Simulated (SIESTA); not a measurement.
**FeBiO3: equation of state with PBEsol**

FeBiO3:

```
Bi Fe O
1.0
     2.96801    1.71358    4.20894
    -2.96801    1.71358    4.20894
     0.00000   -3.42716    4.20894
Bi Fe O
1 1 3
Cartesian
  0.0000 0.0000 0.2496
  0.0000 0.0000 3.4657
  1.1702 1.3860 3.4503
  -1.7854 0.3205 3.4503
  0.6152 -1.7064 3.4503
```

Measurements of this composition are mostly on another form, of space group No. 161.

```json
{
  "Program": "SIESTA 5.4.2",
  "Task": "equation of state",
  "Functional": "PBEsol",
  "Potentials or basis": "PseudoDojo 0.4 standard (PBEsol files)",
  "Basis": "DZP (energy shift 0.003 Ry; two zetas on semicore shells)",
  "Grid cutoff": "800 Ry",
  "Energy shift": "0.003 Ry",
  "k mesh": "4 × 4 × 4",
  "Occupations": "fermi-dirac, width 0.05 eV",
  "Spin": "collinear spin, ferromagnetic start",
  "Starting moments": "[0.0, 3.0, 0.0, 0.0, 0.0] μB"
}
```

The equilibrium volume is 25.56 Å³/atom and the bulk modulus at fixed shape and positions is 67 GPa. The pressure derivative of the bulk modulus is 4.0.

Energy against volume, from the lowest point:
| volume (Å³/atom) | energy (meV/atom) |
| --- | --- |
| 24.146 | 17.85 |
| 24.660 | 6.91 |
| 25.174 | 1.14 |
| 25.688 | 0.00 |
| 26.201 | 3.08 |
| 26.715 | 9.97 |
| 27.229 | 20.32 |

All runs of the series together: 14 min on 1 thread of Arm Neoverse V1, on a shared host.

Caveat: short orbitals over semicore shells can move pressures by several GPa; the cell was scaled at fixed shape and fractional positions, which overstates the stiffness of a crystal with free parameters, most of all of layers and chains; the basis of atomic orbitals isn't converged, which shifts pressures, moduli and gaps.
